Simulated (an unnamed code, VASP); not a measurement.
**One calculation of NbH, two programs**

```
Nb H
1.0
    -1.55671    1.55671    2.11448
     1.55671   -1.55671    2.11448
     1.55671    1.55671   -2.11448
Nb H
1 1
Direct
  0.00000 0.00000 0.00000
  0.50000 0.50000 0.00000
```

Alike in both runs: task single point; functional PBEsol; k mesh 22 × 22 × 22; occupations gaussian, width 0.15 eV; no spin polarisation.

|  | VASP | unnamed code |
| --- | --- | --- |
| version | VASP 6.6.1 | unnamed code |
| potentials or method | VASP PAW PBE potentials, release 64 (Nb_sv, H) | scalar-relativistic, plane waves, PAW |
| plane-wave cutoff (eV) | 520 | 420 |
| valence electrons in the cell | 14 | 14 |

|  | VASP | unnamed code | unnamed code less VASP |
| --- | --- | --- | --- |
| gap on the k mesh at the Fermi level (eV) | none | none | - |
| pressure (GPa) | -8.6 | -8.2 | +0.39 |
| largest component of the traceless stress (GPa) | 1.42 | 1.43 | +0.006 |

A gap of «none» marks a metal or a gap that the smearing closes. With one functional, cell and mesh, what is left measures potentials, basis and numerics.

Caveats: the PAW data sets were made with another functional, which shifts forces and pressure a little (VASP).
